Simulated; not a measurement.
## Equilibrium volume of ScAl by functional

```
Sc Al
1.0
     3.37035    0.00000    0.00000
     0.00000    3.37035    0.00000
     0.00000    0.00000    3.37035
Sc Al
1 1
Direct
  0.50000 0.50000 0.50000
  0.00000 0.00000 0.00000
```

Conventional cell: a = 3.370 Å, b = 3.370 Å, c = 3.370 Å, α = 90.00°, β = 90.00°, γ = 90.00°. Sc (atom 1) has 8 Al at 2.92 Å as nearest neighbours. Al (atom 2) has 8 Sc at 2.92 Å as nearest neighbours.

Structure from Materials Project entry mp-331 (possibly hypothetical), not relaxed further.

All-electron LAPW, scalar-relativistic.

Numerical set-up: a Γ-centred 10×10×10 k mesh, Fermi–Dirac smearing of 0.05 eV, basis error target 0.25 meV/atom, no spin polarisation.

With LDA, a Birch–Murnaghan fit over five volumes gives V0 = 18.09 Å³/atom, B0 = 88.0 GPa and B0′ = 4.41. At the listed cell (19.14 Å³/atom) the functionals give these pressures:

```csv
functional,P (GPa)
LDA,-4.40
PBEsol,-1.81
r²SCAN,-0.01
PBE,0.56
```

(1) Taking the stiffness at this cell, B = B0 + B0′P = 68.6 GPa, to hold for all functionals, estimate each one's zero-pressure volume for this shape.

Answers

(1) Murnaghan's form from the cell, V0 = V (1 − B0′P/B)^(−1/B0′), gives PBEsol 18.67, r²SCAN 19.14, PBE 19.30 Å³/atom, against 18.09 for LDA; in length, PBEsol +1.1 %, r²SCAN +1.9 %, PBE +2.2 % from LDA. Each functional's own stiffness differs, by 20 to 30 % at times, and the shifts of volume are uncertain by as much.

Run times: 8 timed runs behind this (inputs of 2 atoms) took 7.5 to 11 s of wall time each (median 8.8 s), on one thread (processor not recorded). The program was a development build.
